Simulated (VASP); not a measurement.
The system is BaO2.

```
Ba O
1.0
    -1.90080    1.90080    3.38930
     1.90080   -1.90080    3.38930
     1.90080    1.90080   -3.38930
Ba O
1 2
Direct
  0.00000 0.00000 0.00000
  0.60930 0.60930 0.00000
  0.39070 0.39070 0.00000
```

```yaml
Program: VASP 6.6.1
Task: relaxation of cell and atoms
Functional: BLYP
Dispersion: D3
Potentials_or_basis: VASP PAW PBE potentials, release 64 (Ba_sv, O)
Cutoff: 600 eV
k_mesh: 10 × 10 × 10
Occupations: fermi-dirac, width 0.05 eV
Spin: no spin polarisation
```

At the start: pressure 6.4 GPa; volume 16.33 Å³/atom.

Question: How do energy, volume and symmetry change on relaxing?

Answer: Over 10 steps the energy falls by 23.3 meV/atom and the volume is 17.51 Å³/atom (+7.2 %); space group I4/mmm (No. 139, to 0.05 Å).

The path:
```tsv
step	energy change (eV)	largest force (eV/Å)	pressure (GPa)	volume (Å³)
1	0.0000	0.8123	6.37	48.98
2	0.0158	1.5503	-3.08	53.73
3	-0.0548	0.4912	1.44	51.07
4	-0.0693	0.0027	-0.31	52.78
5	-0.0696	0.0583	-0.13	52.57
6	-0.0698	0.0271	0.13	52.45
7	-0.0698	0.0157	0.09	52.47
8	-0.0699	0.0081	0.07	52.47
9	-0.0699	0.0132	0.07	52.47
10	-0.0699	0.0009	0.02	52.52
```

Final structure:
```xyz
3
Lattice="-1.9415 1.9415 3.4833 1.9415 -1.9415 3.4833 1.9415 1.9415 -3.4833" Properties=species:S:1:pos:R:3 pbc="T T T"
Ba    0.0000    0.0000    0.0000
O     0.0000    0.0000    4.2469
O     0.0000    0.0000    2.7198
```

Caveat: the PAW data sets were made with another functional, which shifts forces and pressure a little.

The BLYP+D3 cell relaxation behind this (3 atoms in its input) took 6.7 min of wall time on one MPI rank of Intel Xeon Platinum 8488C (Sapphire Rapids). Command: `mpirun -np 1 vasp_std > vasp.out`. The host was shared with other jobs, which can slow a run.
